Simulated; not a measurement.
Runs of the program on SiO2. Symmetry: P6_422, No. 181, hexagonal system. The conventional cell has a = 5.061 Å, b = 5.061 Å, c = 5.541 Å, α = 90.00°, β = 90.00°, γ = 120.00°. Si (site symmetry 222) has 4 O at 1.61 Å as nearest neighbours. Around O (site symmetry 2) lie 2 Si at 1.61 Å. The cell comes from a database or a generator and needn't be the stable form of this composition.

| task | level | cell | k mesh | cutoff (eV) | gap on the mesh (eV) | pressure (GPa) | relaxed volume (Å³/atom) | largest force (eV/Å) |
| --- | --- | --- | --- | --- | --- | --- | --- | --- |
| relaxation of cell and atoms | RPBE | relaxed | 6 × 6 × 5 | 420 | (c) | 0.0 | (b) | - |
| relaxation of cell and atoms | r2SCAN+D3(BJ) | relaxed | 6 × 6 × 5 | 500 | (a) | 0.0 | 13.57 | - |
| single point | PBE | as given | 6 × 6 × 5 | 350 | 5.70 | 4.9 | - | 0.25 |
| single point | PBE | as given | 5 × 5 × 4 | 420 | 5.72 | 5.0 | - | 0.25 |

Alike in all rows: potentials or basis built-in PAW; no spin polarisation; smearing fermi-dirac 0.05 eV.

Fill in the values left out.

(a) 6.31; (b) 14.26; (c) 5.64.

Caveats: odd divisions of the mesh miss points on the zone boundary, where band edges often lie, so the gap on the mesh can be too wide; the plane-wave basis is chosen anew once the cell has moved, so the energies of steps on either side of that aren't comparable (some runs); the PAW data sets come from PBE, with cores solved anew for the run's functional, which leaves a small shift of forces and pressure (some runs); the dispersion damping was fitted for another functional or another form of the correction (some runs); the pressure holds a Pulay correction of +5.9 GPa for the finite cutoff (some runs); the cutoff lies under the one recommended for these potentials (some runs).

A k mesh can miss the band edges.

Wall-clock times with 9 atoms in the input: PBE single point (2 runs), 1.7 to 2.2 s each; RPBE cell relaxation, 20 s; r2SCAN+D3(BJ) cell relaxation, 30 s. They ran on 4 threads of Arm Neoverse V2. Launch command: `dft run input.yaml --threads 4 --pin off --max-ram 11264MiB --backend cpu --events-out ev --progress --plain --runs-dir out`. The times give a sense of scale, and aren't a controlled comparison. The hosts were shared, and the program was a development build.
